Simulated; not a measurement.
# Ta$_{5}$As$_{4}$ (I4/m) under several functionals

Plane-wave DFT with scalar-relativistic PAW potentials. The same structure was relaxed (cell and atoms, symmetry kept) in separate runs at each level. No spin polarisation.

**Question.** How do the levels LDA, PBE, PBEsol, r2SCAN compare?

**Answer.**
| level | cutoff (eV) | k mesh | V (Å³/atom) | a (Å) | c (Å) |
| --- | --- | --- | --- | --- | --- |
| LDA | 420 | 12×12×12 | 17.664 | 9.718 | 3.367 |
| PBEsol | 420 | 12×12×12 | 18.039 | 9.785 | 3.391 |
| r2SCAN | 500 | 12×12×12 | 18.521 | 9.833 | 3.448 |
| PBE | 420 | 12×12×12 | 18.723 | 9.891 | 3.445 |

The usual order of volumes, LDA < PBEsol < PBE, holds here (17.664, 18.039, 18.723 Å³/atom). As a rule LDA overbinds; PBEsol, built on the gradient expansion of slowly varying densities, lies between LDA and PBE; PBE's stronger gradient term for exchange weakens bonds. r2SCAN lies 1.1 % under PBE in volume.

Spin–orbit coupling is left out, which can shift energies with elements as heavy as these.

Wall-clock times with 9 atoms in the input, where recorded: PBE cell relaxation, 4.5 min on 2 threads of Intel Xeon 6975P-C (Granite Rapids); LDA cell relaxation, 12 min on 4 threads of Intel Xeon at 2.5 GHz (Skylake/Cascade Lake). Each time covers all that its run computed. The hosts were shared, and the program was a development build.
